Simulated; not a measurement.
Crystal: CuSiO3.

```
CELL_PARAMETERS angstrom
8.95814 0.00000 0.00000
0.00000 2.86025 0.00000
0.00000 0.00000 4.91824
ATOMIC_POSITIONS crystal
Cu 0.00000 0.00000 0.50000
Cu 0.50000 0.00000 0.50000
Si 0.25000 0.50000 0.12214
Si 0.75000 0.50000 0.87786
O 0.75000 0.00000 0.05477
O 0.25000 0.00000 0.94523
O 0.09725 0.50000 0.30434
O 0.90275 0.50000 0.69566
O 0.40275 0.50000 0.30434
O 0.59725 0.50000 0.69566
```

The cell is a database's computed one.

- Program: an electronic-structure code
- Task: relaxation of cell and atoms
- Functional: LDA
- Potentials or basis: built-in PAW
- Cutoff: 420 eV (not typed: the program's choice for these potentials)
- k mesh: 3 × 9 × 6
- Occupations: fermi-dirac, width 0.05 eV
- Spin: no spin polarisation

At the start: volume 12.60 Å³/atom.

Question: Where does the relaxation end?

Answer: It ends after 15 steps and the volume is 11.08 Å³/atom (-12.0 %); space group Pmma (No. 51, to 0.05 Å).

Step by step:
```tsv
step	energy change (eV)	largest force (eV/Å)	volume (Å³)
1	0.0000	0.6209	126.02
2	-0.2473	0.3625	117.23
3	-0.3241	0.0845	109.72
4	-0.3140	0.1606	113.82
5	-0.3179	0.0757	113.32
6	-0.3196	0.0119	113.07
7	-0.3194	0.0077	113.11
8	-0.3193	0.0095	113.14
9	-0.3195	0.0058	113.12
10	-0.2805	0.0066	113.12
11	-0.2985	0.0399	110.43
12	-0.2961	0.0039	111.06
13	-0.2856	0.0035	111.06
14	-0.2869	0.0010	110.84
15	-0.2857	0.0010	110.84
```

Final structure:
```
Cu Si O
1.0
     8.54035    0.00000    0.00000
     0.00000    2.83809    0.00000
     0.00000    0.00000    4.57277
Cu Si O
2 2 6
Direct
  0.00000 0.00000 0.50000
  0.50000 0.00000 0.50000
  0.25000 0.50000 0.09226
  0.75000 0.50000 0.90774
  0.75000 0.00000 0.09409
  0.25000 0.00000 0.90591
  0.09249 0.50000 0.29143
  0.90751 0.50000 0.70857
  0.40751 0.50000 0.29143
  0.59249 0.50000 0.70857
```

Caveat: the plane-wave basis is chosen anew once the cell has moved, so the energies of steps on either side of that aren't comparable; the pressure holds a Pulay correction of +0.9 GPa for the finite cutoff; the run has no spin polarisation; the PAW data sets come from PBE, with cores solved anew for the run's functional, which leaves a small shift of forces and pressure.

Time and hardware: the LDA cell relaxation behind this (10 atoms in its input) took 71 s (wall time) on 4 threads of Arm Neoverse V1, with a peak memory of 0.54 GiB. Launch command: `dft run input.yaml --threads 4 --pin off --max-ram 11264MiB --backend cpu --events-out ev --progress --plain --runs-dir out`. The host was shared with other jobs. The program was a development build.
